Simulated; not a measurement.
# Random displacements in Ta2N

Computed with DFT PBE, scalar-relativistic, plane waves, PAW. Settings: plane waves to 420 eV, k-mesh 10×10×10 (Γ-centred), Gaussian smearing 0.15 eV. Spin–orbit coupling is left out, which can shift energies with elements as heavy as these. No spin polarisation. Energies are free energies at this smearing, counted from the undisturbed cell; pressure is positive in compression.

Reference structure (relaxed at this level; it needn't be the usual structure):

```
Ta N
1.0
    -1.55057   -2.68567   -4.88189
    -1.55057   -2.68567    4.88189
    -3.10114    5.37133    0.00000
Ta N
8 4
Direct
  0.79421 0.53912 0.83333
  0.79421 0.53912 0.33333
  0.29421 0.03912 0.83333
  0.29421 0.03912 0.33333
  0.20579 0.46088 0.16667
  0.20579 0.46088 0.66667
  0.70579 0.96088 0.16667
  0.70579 0.96088 0.66667
  0.00000 0.00000 0.00000
  0.00000 0.00000 0.50000
  0.50000 0.50000 0.00000
  0.50000 0.50000 0.50000
```

The atoms are displaced (Å, in the unstrained cell):

```tsv
atom	ux	uy	uz
Ta1	-0.035	0.029	0.041
Ta2	-0.007	-0.034	-0.011
Ta3	0.025	0.011	-0.021
Ta4	0.037	-0.032	0.001
Ta5	0.006	-0.005	-0.020
Ta6	-0.012	-0.022	0.011
Ta7	0.003	-0.025	-0.024
Ta8	0.017	0.020	-0.036
N9	-0.030	0.031	0.007
N10	0.004	0.017	0.025
N11	-0.022	-0.002	-0.011
N12	0.013	0.012	0.037
```

Strain (Voigt, engineering shear): (-0.0101, 0.0143, -0.0090, -0.0794, 0.0219, -0.0558).

Task: What are the energy change, the stress and the forces?

Result: ΔE = 80.0 meV/atom; stress (xx, yy, zz, yz, xz, xy; compression positive) (3.31, 5.29, 7.39, 11.42, -5.10, 8.26) GPa.
| atom | Fx (eV/Å) | Fy | Fz |
| --- | --- | --- | --- |
| Ta1 | 0.98 | -0.81 | -1.09 |
| Ta2 | 0.13 | 0.53 | 0.03 |
| Ta3 | -0.22 | -0.53 | 0.27 |
| Ta4 | -0.90 | 0.14 | -0.09 |
| Ta5 | -0.07 | 0.04 | 0.42 |
| Ta6 | 0.31 | 1.04 | 0.18 |
| Ta7 | -0.34 | 1.08 | 1.04 |
| Ta8 | -0.57 | -0.09 | 0.76 |
| N9 | 0.28 | -0.87 | -0.36 |
| N10 | -0.18 | -0.54 | -0.43 |
| N11 | 0.42 | 0.37 | 0.11 |
| N12 | 0.16 | -0.34 | -0.85 |

Cost: 1 run of about 2.5 core-minutes, on AMD EPYC 9R45 (Zen 5) (shared hosts).